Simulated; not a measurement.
Input and command of a calculation (plane waves; scalar-relativistic PAW potentials unless the input names others):

```yaml
crystal:
  lattice:
    - [-3.2711504052, 0.0, 0.0]
    - [-1.6355752026, -2.8328993505, 0.0]
    - [-3.2713139627, -1.888693997, 13.2206689562]
  atoms:
    - { symbol: W, position: [-0.1666916667, -0.1666916667, 0.75], spin: 2.0 }
    - { symbol: W, position: [0.4999916667, 0.4999916667, 0.25] }
    - { symbol: Se, position: [0.2510717664, 0.2510717664, 0.1233861811] }
    - { symbol: Se, position: [0.2510550997, 0.2510550997, 0.6233861811] }
    - { symbol: Se, position: [0.0822449003, 0.0822449003, 0.3766138189] }
    - { symbol: Se, position: [0.0822282336, 0.0822282336, 0.8766138189] }
basis:
  ecutwfc: 420
kpoints:
  mp_grid: { grid: [9, 9, 2] }
hamiltonian:
  xc: pbesol
scf:
  occupations: { method: gaussian, width: 0.05 }
  max_iter: 100
output:
  forces: true
  eigenvalues: true
  stress: true
```

```bash
dft run input.yaml --threads 2 --pin off --max-ram 5120MiB --backend cpu --events-out ev --progress --plain --runs-dir out
```

Q: What is wrong with this input?

A: The program refuses it, because of a moment without spin polarisation (crystal.atoms[0].spin: not typed → 2.0). Without that key it is accepted.

Abridged log:
```
Error: inconsistent input (magnetization.spin_polarized): false but per-atom `spin:`, `per_species`, `initial_magnetization`, `magnetic_field`, or `spin_locking` is set
```